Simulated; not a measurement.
# HfS2 (P-3m1): notebook

One crystal, HfS2, is run at these levels: PBE; tasks: single point.

Program: an electronic-structure code. These are calculated values, not measurements. Logs are shortened: lines on timing, memory, paths and dates and some standing lists are left out, and cuts for length are marked.

**1. Starting point**

Symmetry: P-3m1, No. 164, trigonal system. Conventional cell: a = 3.640 Å, b = 3.640 Å, c = 6.056 Å, α = 90.00°, β = 90.00°, γ = 120.00°. Hf (site symmetry -3m) has 6 S at 2.54 Å as nearest neighbours. S (site symmetry 3m) is surrounded by 3 Hf at 2.54 Å.

The cell is a database's computed one.

**2. Single point, PBE**

Contents of input.yaml:

```yaml
crystal:
  lattice:
    - [3.63966418, 0.0, 0.0]
    - [-1.81983209, 3.1520416411, 0.0]
    - [0.0, 0.0, 6.05556247]
  atoms:
    - { symbol: Hf, position: [0.0, 0.0, 0.0] }
    - { symbol: S, position: [0.3333333333, 0.6666666667, 0.23604795] }
    - { symbol: S, position: [0.6666666667, 0.3333333333, 0.76395205] }
hamiltonian:
  xc: pbe
  pseudopotentials: { kind: paw }
kpoints:
  mp_grid: { grid: [8, 8, 5] }
scf:
  occupations: { method: gaussian, width: 0.02 }
output:
  forces: true
  stress: true
  eigenvalues: true
```

Potentials or basis: built-in PAW.

Launch:

```sh
> dft run input.yaml --threads 2 --pin off --max-ram 5632MiB --backend cpu --events-out ev --progress --plain --runs-dir out
```

Output:

```text
Warning: RAYON_NUM_THREADS=2 ignored (pool sized by the plan → 2); use --threads N
Engine: dft, x86_64-unknown-linux-gnu
Pseudopotentials: kind: paw
Pseudopotential: Hf, paw, valence charge 26, recommended cutoff 420 eV (normal), Hf.paw
Pseudopotential: S, paw, valence charge 6, recommended cutoff 420 eV (normal), S.paw
Functional definition: PBE
  parameter kappa = 0.804
  parameter beta = 0.06672455060314922
  exchange = pbe_x(kappa = kappa, mu = beta*pi^2/3)
  correlation = pbe_c(beta = beta)
Crystal: 3 atoms, lattice volume = 69.472 Å³
Basis set: ecut = 420 eV, 1317 PW (Γ), exchange–correlation on 50×50×90 points (8 copies of the dense FFT grid, shifted against one another)
Bands: 23, of which v1, the nominal top of the filled ones, is band 19 counted from 1 (18 counted from 0)
Symmetry: 12 space group operations
Space group: P-3m1 (ITA 164), of the structure as read, at distance tolerance 4.1e-5 Å
k-points: 40 of 320
Non-local potential: Hf, projectors of the file, l = 0: 3, l = 1: 2, l = 2: 2, l = 3: 3
Non-local potential: S, projectors of the file, l = 0: 2, l = 1: 2, l = 2: 2
PAW form: soft (Blöchl's): semilocal exchange-correlation on the pseudo side does not see the compensation charge
PAW one-centre angular grid: Hf, 590 points (default); XC on 64 Gauss nodes
PAW one-centre angular grid: S, 110 points (default); XC on 64 Gauss nodes
Initial density: superposition of atomic densities (neutral atoms: chi_scale 0, normalization atom), corrected by the library's trained network
Initial wavefunctions: pseudopotential atomic-orbital guess
Functional: x = pbe(κ = 0.804, μ = 0.2195149727645171), c = pbe(β = 0.06672455060314922)
SCF iter   1: F=—  HF=-17530.187256 eV  |F-HF|=—  |Δ(HF+E_count)|=         —  Δρ=1.36e-3  dr2=6.39e-4  ethr=1.77e-3  ⟨swp⟩=6.0  Hψ=3959  notcnv=0
preconditioner: auto → Resta (q_TF=auto, 2.467 Å⁻¹)  ε∞=5.3  [insulator: Δε(μ)=1.197 eV  Ē_g=11.728 eV  σ=0.020 eV  W_gap=1.00  n_scr=22 (ndim 8)  ℏωp=24.4 eV  f_vac=0.109  D(μ)=0.00/eV (n_scr^D=0)  ε∞_Penn≈5.3]
SCF iter   2: F=—  HF=-17530.186718 eV  |F-HF|=—  |Δ(HF+E_count)|=   5.38e-4  Δρ=8.14e-4  dr2=2.62e-4  ethr=1.68e-6  ⟨swp⟩=2.9  Hψ=2093  notcnv=0
SCF iter   3: F=—  HF=-17530.187078 eV  |F-HF|=—  |Δ(HF+E_count)|=   3.60e-4  Δρ=1.73e-4  dr2=5.17e-5  ethr=6.89e-7  ⟨swp⟩=2.0  Hψ=1596  notcnv=0
SCF iter   4: F=—  HF=-17530.187035 eV  |F-HF|=—  |Δ(HF+E_count)|=   4.34e-5  Δρ=1.07e-4  dr2=2.05e-5  ethr=1.36e-7  ⟨swp⟩=2.9  Hψ=1967  notcnv=0
SCF iter   5: F=—  HF=-17530.187040 eV  |F-HF|=—  |Δ(HF+E_count)|=   5.85e-6  Δρ=7.43e-5  dr2=6.87e-6  ethr=5.40e-8  ⟨swp⟩=2.0  Hψ=1490  notcnv=0
SCF iter   6: F=—  HF=-17530.187041 eV  |F-HF|=—  |Δ(HF+E_count)|=   3.12e-7  Δρ=2.14e-5  dr2=5.00e-7  ethr=1.81e-8  ⟨swp⟩=2.0  Hψ=1495  notcnv=0
SCF iter   7: F=-17530.187041 eV  HF=-17530.187041 eV  |F-HF|=4.37e-11  |Δ(HF+E_count)|=   6.92e-7  Δρ=7.30e-6  dr2=7.27e-8  ethr=2.63e-10  ⟨swp⟩=3.1  Hψ=3904  notcnv=0
SCF 1 converged in 7 iterations: F = -17530.187041 eV  dr2 = 7.27e-8
SCF converged after 7 iterations
Free energy (F): -17530.187041 eV
Harris-Foulkes:  -17530.187041 eV  (|F-HF|=4.37e-11)
Internal energy: -17530.187041 eV  (E = F + TS)
E sigma→0 (E₀):  -17530.187041 eV
Fermi energy:    9.020424 eV
--- Per-component energies (eV) ---
  E_band       = -229.907039
  E_kinetic    = 634.544630
  E_local      = -8468.096394  (includes V_loc(G=0)·N_el)
  E_nonlocal   = -1186.848053
  E_hartree    = 3908.111831
  E_xc         = -494.159272
  E_vxc        = -440.856699  (∫ρ·V_xc dr)
  E_paw        = -8127.435351  (= ΣΔE_a)
  E_vpaw       = 1415.139270  (= ΣTr[D̂ρ^β])
  E_aug_tail   = 0.000002  (compensation charges beyond the density's cutoff)
  E_ewald      = -3796.304433
  E_smearing   = -0.000000  (= −TS)
  E_closure    = 0.000000  (closes the sum)
  Σ components = -17530.187041   (vs F -17530.187041, Δ=0.00e0)
--- Forces (eV/Å), atoms counted from 1 ---
  atom   1  Hf     0.00000000     0.00000000     0.00000000
  atom   2  S      0.00000000    -0.00000000     0.21612591
  atom   3  S      0.00000000     0.00000000    -0.21612591
  max |Σ_I F_I| component: 3.16e-30 eV/Å
--- Stress (GPa, compression-positive) ---
        1.580135      -0.000000       0.000000
        0.000000       1.580135       0.000000
        0.000000       0.000000       2.419716
  P = ⅓ Tr σ = 1.8600 GPa (18.600 kbar)
--- Band table (eV; the first three rows and the last of 40) ---
  k-point 0: bands = ["-53.5234", "-22.2125", "-22.0987", "-22.0987", "-4.5860", "-3.6509", "-3.4814", "-3.4621", "-3.4621", "-3.4545", "-3.4545", "-3.4400", "-2.7397", "3.8715", "5.6558", "5.6558", "8.3617", "8.3850", "8.3850", "10.4402", "10.4402", "11.1242", "13.9357"]
  k-point 1: bands = ["-53.5234", "-22.2126", "-22.0987", "-22.0987", "-4.5372", "-3.6652", "-3.4814", "-3.4621", "-3.4621", "-3.4545", "-3.4545", "-3.4400", "-2.8162", "4.1195", "5.6646", "5.6646", "7.8465", "8.3541", "8.3541", "10.4299", "10.4299", "11.2552", "14.0991"]
  k-point 2: bands = ["-53.5234", "-22.2127", "-22.0987", "-22.0987", "-4.4454", "-3.6991", "-3.4814", "-3.4622", "-3.4622", "-3.4545", "-3.4545", "-3.4400", "-2.9394", "4.6450", "5.6790", "5.6790", "6.9994", "8.3047", "8.3047", "10.4132", "10.4132", "11.3659", "14.2774"]
  k-point 39: bands = ["-53.5165", "-22.2540", "-22.2021", "-22.1711", "-3.5758", "-3.5422", "-3.4704", "-3.4656", "-3.4641", "-3.4601", "-3.4454", "-3.0514", "-2.8452", "4.2768", "4.8782", "5.3373", "6.2535", "6.5710", "6.9023", "10.9259", "11.9226", "12.1505", "14.1359"]
```

Wall time 2.3 s (2 threads of Intel Xeon at 2.70GHz, shared host); peak memory 0.4 GiB.

What came out:

```yaml
Free_energy: -17530.1870 eV
Pressure: 1.9 GPa
Largest_force: 0.216 eV/Å
Band_gap_on_the_k_mesh: 1.20 eV, indirect (least direct gap 1.92 eV)
```

Forces on the atoms (eV/Å):
```
Hf   0.000  0.000  0.000
S    0.000  0.000  0.216
S    0.000  0.000 -0.216
```

Levels at points of the mesh, in eV from the valence-band top:
| k point | band 16 | band 17 | band 18 | band 19 | band 20 | band 21 | band 22 | band 23 |
| --- | --- | --- | --- | --- | --- | --- | --- | --- |
| (0.00, 0.00, 0.00) | -2.76 | -0.06 | -0.03 | -0.03 | 2.02 | 2.02 | 2.70 | 5.52 |
| (0.00, -0.50, 0.00) | -2.45 | -2.39 | -1.74 | -1.24 | 1.33 | 4.06 | 4.07 | 6.37 |

Caveat: odd divisions of the mesh miss points on the zone boundary, where band edges often lie, so the gap on the mesh can be too wide; spin-orbit coupling is left out, which moves the levels of the heavy elements; this functional lacks dispersion, which binds the layers, so the pressure and a relaxed spacing across them are unreliable.

**3. Single point, PBE**

input.yaml, as its differences from that of step 2:

```diff
@@ -15,3 +15,3 @@
 scf:
-  occupations: { method: gaussian, width: 0.02 }
+  occupations: { method: gaussian, width: 0.021 }
 output:
```

Potentials or basis: built-in PAW.

Launch:

```sh
> dft run input.yaml --threads 2 --pin off --max-ram 5632MiB --backend cpu --events-out ev --progress --plain --runs-dir out
```

Output:

```text
Warning: RAYON_NUM_THREADS=2 ignored (pool sized by the plan → 2); use --threads N
Engine: dft, x86_64-unknown-linux-gnu
Pseudopotentials: kind: paw
Pseudopotential: Hf, paw, valence charge 26, recommended cutoff 420 eV (normal), Hf.paw
Pseudopotential: S, paw, valence charge 6, recommended cutoff 420 eV (normal), S.paw
Functional definition: PBE
  parameter kappa = 0.804
  parameter beta = 0.06672455060314922
  exchange = pbe_x(kappa = kappa, mu = beta*pi^2/3)
  correlation = pbe_c(beta = beta)
Crystal: 3 atoms, lattice volume = 69.472 Å³
Basis set: ecut = 420 eV, 1317 PW (Γ), exchange–correlation on 50×50×90 points (8 copies of the dense FFT grid, shifted against one another)
Bands: 23, of which v1, the nominal top of the filled ones, is band 19 counted from 1 (18 counted from 0)
Symmetry: 12 space group operations
Space group: P-3m1 (ITA 164), of the structure as read, at distance tolerance 4.1e-5 Å
k-points: 40 of 320
Non-local potential: Hf, projectors of the file, l = 0: 3, l = 1: 2, l = 2: 2, l = 3: 3
Non-local potential: S, projectors of the file, l = 0: 2, l = 1: 2, l = 2: 2
PAW form: soft (Blöchl's): semilocal exchange-correlation on the pseudo side does not see the compensation charge
PAW one-centre angular grid: Hf, 590 points (default); XC on 64 Gauss nodes
PAW one-centre angular grid: S, 110 points (default); XC on 64 Gauss nodes
Initial density: superposition of atomic densities (neutral atoms: chi_scale 0, normalization atom), corrected by the library's trained network
Initial wavefunctions: pseudopotential atomic-orbital guess
Functional: x = pbe(κ = 0.804, μ = 0.2195149727645171), c = pbe(β = 0.06672455060314922)
SCF iter   1: F=—  HF=-17530.187256 eV  |F-HF|=—  |Δ(HF+E_count)|=         —  Δρ=1.36e-3  dr2=6.39e-4  ethr=1.77e-3  ⟨swp⟩=6.0  Hψ=3949  notcnv=0
preconditioner: auto → Resta (q_TF=auto, 2.467 Å⁻¹)  ε∞=5.3  [insulator: Δε(μ)=1.197 eV  Ē_g=11.728 eV  σ=0.021 eV  W_gap=1.00  n_scr=22 (ndim 8)  ℏωp=24.4 eV  f_vac=0.109  D(μ)=0.00/eV (n_scr^D=0)  ε∞_Penn≈5.3]
SCF iter   2: F=—  HF=-17530.186718 eV  |F-HF|=—  |Δ(HF+E_count)|=   5.38e-4  Δρ=8.14e-4  dr2=2.62e-4  ethr=1.68e-6  ⟨swp⟩=2.9  Hψ=2087  notcnv=0
SCF iter   3: F=—  HF=-17530.187078 eV  |F-HF|=—  |Δ(HF+E_count)|=   3.59e-4  Δρ=1.73e-4  dr2=5.17e-5  ethr=6.89e-7  ⟨swp⟩=2.0  Hψ=1588  notcnv=0
SCF iter   4: F=—  HF=-17530.187035 eV  |F-HF|=—  |Δ(HF+E_count)|=   4.31e-5  Δρ=1.07e-4  dr2=2.05e-5  ethr=1.36e-7  ⟨swp⟩=2.9  Hψ=1967  notcnv=0
SCF iter   5: F=—  HF=-17530.187040 eV  |F-HF|=—  |Δ(HF+E_count)|=   5.86e-6  Δρ=7.43e-5  dr2=6.87e-6  ethr=5.40e-8  ⟨swp⟩=2.0  Hψ=1490  notcnv=0
SCF iter   6: F=—  HF=-17530.187041 eV  |F-HF|=—  |Δ(HF+E_count)|=   3.12e-7  Δρ=2.14e-5  dr2=4.99e-7  ethr=1.81e-8  ⟨swp⟩=2.0  Hψ=1495  notcnv=0
SCF iter   7: F=-17530.187041 eV  HF=-17530.187041 eV  |F-HF|=5.82e-11  |Δ(HF+E_count)|=   6.92e-7  Δρ=7.30e-6  dr2=7.27e-8  ethr=2.63e-10  ⟨swp⟩=3.1  Hψ=3902  notcnv=0
SCF 1 converged in 7 iterations: F = -17530.187041 eV  dr2 = 7.27e-8
SCF converged after 7 iterations
Free energy (F): -17530.187041 eV
Harris-Foulkes:  -17530.187041 eV  (|F-HF|=5.82e-11)
Internal energy: -17530.187041 eV  (E = F + TS)
E sigma→0 (E₀):  -17530.187041 eV
Fermi energy:    9.020424 eV
--- Per-component energies (eV) ---
  E_band       = -229.907043
  E_kinetic    = 634.544629
  E_local      = -8468.096397  (includes V_loc(G=0)·N_el)
  E_nonlocal   = -1186.848057
  E_hartree    = 3908.111834
  E_xc         = -494.159272
  E_vxc        = -440.856699  (∫ρ·V_xc dr)
  E_paw        = -8127.435347  (= ΣΔE_a)
  E_vpaw       = 1415.139272  (= ΣTr[D̂ρ^β])
  E_aug_tail   = 0.000002  (compensation charges beyond the density's cutoff)
  E_ewald      = -3796.304433
  E_smearing   = -0.000000  (= −TS)
  E_closure    = -0.000000  (closes the sum)
  Σ components = -17530.187041   (vs F -17530.187041, Δ=0.00e0)
--- Forces (eV/Å), atoms counted from 1 ---
  atom   1  Hf     0.00000000     0.00000000     0.00000000
  atom   2  S     -0.00000000    -0.00000000     0.21612589
  atom   3  S     -0.00000000     0.00000000    -0.21612589
  max |Σ_I F_I| component: 3.70e-17 eV/Å
--- Stress (GPa, compression-positive) ---
        1.580135       0.000000       0.000000
        0.000000       1.580135       0.000000
        0.000000       0.000000       2.419716
  P = ⅓ Tr σ = 1.8600 GPa (18.600 kbar)
--- Band table (eV; the first three rows and the last of 40) ---
  k-point 0: bands = ["-53.5234", "-22.2125", "-22.0987", "-22.0987", "-4.5860", "-3.6509", "-3.4814", "-3.4621", "-3.4621", "-3.4545", "-3.4545", "-3.4400", "-2.7397", "3.8715", "5.6558", "5.6558", "8.3617", "8.3850", "8.3850", "10.4402", "10.4402", "11.1242", "13.9357"]
  k-point 1: bands = ["-53.5234", "-22.2126", "-22.0987", "-22.0987", "-4.5372", "-3.6652", "-3.4814", "-3.4621", "-3.4621", "-3.4545", "-3.4545", "-3.4400", "-2.8162", "4.1195", "5.6646", "5.6646", "7.8465", "8.3541", "8.3541", "10.4299", "10.4299", "11.2552", "14.0991"]
  k-point 2: bands = ["-53.5234", "-22.2127", "-22.0987", "-22.0987", "-4.4454", "-3.6991", "-3.4814", "-3.4622", "-3.4622", "-3.4545", "-3.4545", "-3.4400", "-2.9394", "4.6450", "5.6790", "5.6790", "6.9994", "8.3047", "8.3047", "10.4132", "10.4132", "11.3659", "14.2774"]
  k-point 39: bands = ["-53.5165", "-22.2540", "-22.2021", "-22.1711", "-3.5758", "-3.5422", "-3.4704", "-3.4656", "-3.4641", "-3.4601", "-3.4454", "-3.0514", "-2.8452", "4.2768", "4.8782", "5.3373", "6.2535", "6.5710", "6.9023", "10.9259", "11.9226", "12.1505", "14.1359"]
```

It took 2.7 s on 2 threads of Intel Xeon at 2.70GHz, shared host; peak memory 0.4 GiB.

Results:

| Item | Value |
| --- | --- |
| Free energy | -17530.1870 eV |
| Pressure | 1.9 GPa |
| Largest force | 0.216 eV/Å |
| Band gap on the k mesh | 1.20 eV, indirect (least direct gap 1.92 eV) |

Forces on the atoms (eV/Å):
```
Hf   0.000  0.000  0.000
S    0.000  0.000  0.216
S    0.000  0.000 -0.216
```

Stress tensor (GPa, compression positive):
```
1.58 0.00 0.00
0.00 1.58 0.00
0.00 0.00 2.42
```

Levels at points of the mesh, in eV from the valence-band top:
| k point | band 15 | band 16 | band 17 | band 18 | band 19 | band 20 | band 21 | band 22 | band 23 |
| --- | --- | --- | --- | --- | --- | --- | --- | --- | --- |
| (0.00, 0.00, 0.00) | -2.76 | -2.76 | -0.06 | -0.03 | -0.03 | 2.02 | 2.02 | 2.70 | 5.52 |
| (0.00, -0.50, 0.00) | -2.85 | -2.45 | -2.39 | -1.74 | -1.24 | 1.33 | 4.06 | 4.07 | 6.37 |

Caveat: odd divisions of the mesh miss points on the zone boundary, where band edges often lie, so the gap on the mesh can be too wide; spin-orbit coupling is left out, which moves the levels of the heavy elements; this functional lacks dispersion, which binds the layers, so the pressure and a relaxed spacing across them are unreliable.

**4. Single point, PBE**

input.yaml, as its differences from that of step 3:

```diff
@@ -15,3 +15,3 @@
 scf:
-  occupations: { method: gaussian, width: 0.021 }
+  occupations: { method: gaussian, width: 0.022 }
 output:
```

Launch:

```sh
> dft run input.yaml --threads 2 --pin off --max-ram 5632MiB --backend cpu --events-out ev --progress --plain --runs-dir out
```

It took 3.9 s on 2 threads of Intel Xeon at 2.70GHz, shared host; peak memory 0.39 GiB.

It converged, with:

```
Free energy            : -17530.1870 eV
Pressure               : 1.9 GPa
Largest force          : 0.216 eV/Å
Band gap on the k mesh : 1.20 eV, indirect (least direct gap 1.92 eV)
```

Forces in eV/Å, atoms in the order of the input:
```
Hf   0.000  0.000  0.000
S    0.000  0.000  0.216
S    0.000  0.000 -0.216
```

Stress tensor (GPa, compression positive):
```
1.58 0.00 0.00
0.00 1.58 0.00
0.00 0.00 2.42
```

Levels at points of the mesh, in eV from the valence-band top:
| k point | band 16 | band 17 | band 18 | band 19 | band 20 | band 21 | band 22 | band 23 |
| --- | --- | --- | --- | --- | --- | --- | --- | --- |
| (0.00, 0.00, 0.00) | -2.76 | -0.06 | -0.03 | -0.03 | 2.02 | 2.02 | 2.70 | 5.52 |
| (0.00, -0.50, 0.00) | -2.45 | -2.39 | -1.74 | -1.24 | 1.33 | 4.06 | 4.07 | 6.37 |

Caveat: odd divisions of the mesh miss points on the zone boundary, where band edges often lie, so the gap on the mesh can be too wide; spin-orbit coupling is left out, which moves the levels of the heavy elements; this functional lacks dispersion, which binds the layers, so the pressure and a relaxed spacing across them are unreliable.

(Part 1 of 2 ends here.)
